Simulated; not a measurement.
# Calculation log, WSe2 (P6_3/mmc) (elastic constants by finite strains)

Computed with r²SCAN, all-electron LAPW, scalar-relativistic; not a measurement.

Cell and atoms were relaxed beforehand by PAW with this functional.

Command line:

```sh
dft run input.yaml --threads 2 --pin off --max-ram 6144MiB --backend cpu --events-out ev --progress --plain --runs-dir out
```

input.yaml:

```yaml
crystal:
  lattice:
    - [3.31525160124, 0.0, 0.0]
    - [-1.65762580062, 2.87109210661, 0.0]
    - [0.0, 0.0, 13.71260568706]
  atoms:
    - { symbol: W, position: [0.333333333333, 0.666666666667, 0.25] }
    - { symbol: W, position: [0.666666666667, 0.333333333333, 0.75] }
    - { symbol: Se, position: [0.333333333333, 0.666666666667, 0.628833293532] }
    - { symbol: Se, position: [0.666666666667, 0.333333333333, 0.128833293532] }
    - { symbol: Se, position: [0.333333333333, 0.666666666667, 0.871166706468] }
    - { symbol: Se, position: [0.666666666667, 0.333333333333, 0.371166706468] }
kpoints:
  mp_grid: { grid: [6, 6, 2] }
scf:
  occupations: { method: fixed }
hamiltonian:
  xc: r2scan
  pseudopotentials: { kind: all_electron, lapw: { basis_error: 0.0005 } }
elastic:
  mode: relaxed_ion
  stencil: two_point
  amplitude: 0.008
```

The program printed:

```
Warning: RAYON_NUM_THREADS=2 ignored (pool sized by the plan → 2); use --threads N
LAPW: plane waves up to 9.787 Å⁻¹, error target 5.0e-4 eV per atom; small_component_spin mean_spin; Se in spheres of 1.172 Å, 24 of its electrons in bands, Dirac shells []; W in spheres of 1.286 Å, 44 of its electrons in bands, ...
Engine: dft, x86_64-unknown-linux-gnu
Pseudopotentials: kind: all_electron
Pseudopotential: W, LAPW, valence charge 44, lapw/all_electron/scalar/gaussian/W, Koelling and Harmon's equation, gaussian nucleus
Pseudopotential: Se, LAPW, valence charge 24, lapw/all_electron/scalar/gaussian/Se, Koelling and Harmon's equation, gaussian nucleus
Functional definition: r2SCAN
  parameter k0 = 0.174
  parameter k1 = 0.065
  parameter a1 = 4.9479
  exchange = r2scan_x(k0 = k0, k1 = k1, a1 = a1)
  correlation = r2scan_c
davidson cushion auto → on  (no smearing: the cushion is to keep the highest requested band from converging to the state above it; pin scf.eigensolver.cushion to override)
Crystal: 6 atoms, lattice volume = 130.522 Å³
Basis set: ecut = 364.9470883885377 eV, 2047 PW (Γ), exchange–correlation at level 3
Bands: 111, of which v1, the nominal top of the filled ones, is band 92 counted from 1 (91 counted from 0)
Symmetry: 24 space group operations
Space group: P63/mmc (ITA 194), of the structure as read, at distance tolerance 5.1e-5 Å
k-points: 14 of 72
Non-local potential: W, projectors of the file, none
Non-local potential: Se, projectors of the file, none
Initial density: superposition of atomic densities (chi_scale 0.1, normalization cell, long waves kept (reshape's long-wave potential 0.12 eV rms))
Initial wavefunctions: plane waves of lowest kinetic energy (no species holds an atomic orbital)
Functional: x = r2scan, c = r2scan; τ floored in thin density (d = 2e-4 eV/Å³)
iter 1 solved again at ethr=7.78e-4 eV; its pass at ethr=1.00e-1 eV (dr2=1.43e0 eV) is discarded
[... 170 lines left out ...]
    - { symbol: Se, position: [0.3333333333333334, 0.6666666666666669, 0.6287950836754571] }
    - { symbol: Se, position: [0.6666666666666667, 0.3333333333333334, 0.12879508367545714] }
    - { symbol: Se, position: [0.3333333333333334, 0.6666666666666669, 0.8712049163245429] }
    - { symbol: Se, position: [0.6666666666666667, 0.3333333333333334, 0.3712049163245429] }
  C = ∂σ_k/∂η_j (tension-positive GPa; Voigt order 11 22 33 23 13 12):
       189.406     39.501      4.724     -0.000     -0.000     -0.000
        39.501    189.406      4.724     -0.000     -0.000     -0.000
         4.691      4.691     20.349     -0.000     -0.000     -0.000
         0.000      0.000     -0.000      7.810      0.000     -0.000
         0.000      0.000      0.000      0.000      7.810      0.000
         0.000     -0.000      0.000      0.000      0.000     74.952
  reference stress σ⁰ (GPa):     -0.012     -0.012      0.002      0.000      0.000     -0.000
  no Pulay correction (none for the plane-wave cutoff is built on LAPW): the batch's stresses and constants are at fixed plane waves
  C* (energy form; C + prestress term) asymmetry max|C*_kj − C*_jk| = 2.002e-2 GPa — a small one proves nothing (zero by symmetry where the batch's group is 432, −43m or m−3m); a large one is finite-difference/SCF noise where ...
  moduli (Voigt/Reuss/Hill, GPa): K = 55.22/18.40/36.81   G = 41.46/14.10/27.78   E = 66.59   ν = 0.198
  mechanically stable: yes (min eigenvalue of sym C = 7.81 GPa)
  where every solve meets its electron count the energy-path curvature estimates C_jj along a normal strain and C_jj − ¼(σ⁰_aa + σ⁰_bb) along a shear (ab), closely only under elastic.basis: deformed
  strain η (Voigt 11):  stress-route row diagonal C_11 = 189.41 GPa, energy-path curvature d²(F+E_count)/dδ²/Ω₀ = 189.34 GPa
         δ    σ_11 (GPa)             F (eV)   n_scf  n_hpsi   n_pw
    -8.000e-3      -1.5751    -1143053.9429223       3   30251   2083   relax 4 steps, max|allowed force component| 5.67e-6 eV/Å
     8.000e-3       1.4554    -1143053.9432829       3   30119   2083   relax 3 steps, max|allowed force component| 2.83e-5 eV/Å
  strain η (Voigt 33):  stress-route row diagonal C_33 = 20.35 GPa, energy-path curvature d²(F+E_count)/dδ²/Ω₀ = 20.30 GPa
         δ    σ_33 (GPa)             F (eV)   n_scf  n_hpsi   n_pw
    -8.000e-3      -0.1770    -1143053.9474875       3   16172   2083   relax 5 steps, max|allowed force component| 2.34e-8 eV/Å
     8.000e-3       0.1486    -1143053.9475309       3   16261   2083   relax 4 steps, max|allowed force component| 8.03e-8 eV/Å
  strain η (Voigt 23):  stress-route row diagonal C_44 = 7.81 GPa, energy-path curvature d²(F+E_count)/dδ²/Ω₀ = 7.83 GPa
         δ    σ_23 (GPa)             F (eV)   n_scf  n_hpsi   n_pw
    -8.000e-3      -0.0625    -1143053.9478344       3   30412   2083   relax 5 steps, max|allowed force component| 4.24e-6 eV/Å
     8.000e-3       0.0625    -1143053.9478344       3   30303   2083   relax 5 steps, max|allowed force component| 1.44e-5 eV/Å
```

The calculation finished and met its thresholds.

Elastic constants:

Elastic constants of a crystal by Kohn-Sham DFT: slopes of the stress over finite engineering strains of the given cell, Voigt indices, Cartesian axes as in the input.

| Property | Result |
| --- | --- |
| Pressure at rest | 0.007 GPa |
| Least elastic eigenvalue | 7.81 GPa |
| Elastically stable | yes |

| index | elastic (GPa) |
| --- | --- |
| 11 | 189.4 |
| 12 | 39.5 |
| 13 | 4.71 |
| 33 | 20.35 |
| 44 | 7.81 |

**Strained cells**

Stress of each strained cell less that at rest, tension positive.

```
strain component  strain  stress xx (GPa)  stress yy (GPa)  stress zz (GPa)  stress yz (GPa)  stress xz (GPa)  stress xy (GPa)  relaxation steps
              xx  -0.008           -1.564          -0.3144          -0.0387                0                0                0                 4
              xx   0.008            1.467           0.3176           0.0364                0                0                0                 3
              zz  -0.008          -0.0415          -0.0415          -0.1792                0                0                0                 5
              zz   0.008           0.0341           0.0341           0.1464                0                0                0                 4
              yz  -0.008          -0.0012           0.0006          -0.0044          -0.0625                0                0                 5
              yz   0.008          -0.0012           0.0006          -0.0044           0.0625                0                0                 5
```

**Elastic moduli**

Hill averages of a grain aggregate, Debye temperature from the mean sound speed over directions.

```json
{
  "Bulk modulus": "36.81 GPa",
  "Shear modulus": "27.78 GPa",
  "Young modulus": "66.59 GPa",
  "Poisson ratio": "0.1985",
  "Bulk over shear modulus": "1.325",
  "Elastic anisotropy index": "11.7",
  "Least young modulus": "19.18 GPa",
  "Largest young modulus": "180.5 GPa",
  "Longitudinal sound speed": "2914 m/s",
  "Transverse sound speed": "1787 m/s",
  "Elastic debye temperature": "158.4 K",
  "Linear compressibility (x, y, z)": "3.39, 3.39, 47.57 1/TPa"
}
```

Limits of these numbers: no spin-orbit coupling on heavy atoms; no dispersion correction, so the spacing and stiffness between layers or molecules are poor.

Time and hardware: 19 min on 2 threads of Intel(R) Xeon(R) 6975P-C (Granite Rapids), with other jobs on the host, peak memory 1.4 GiB.
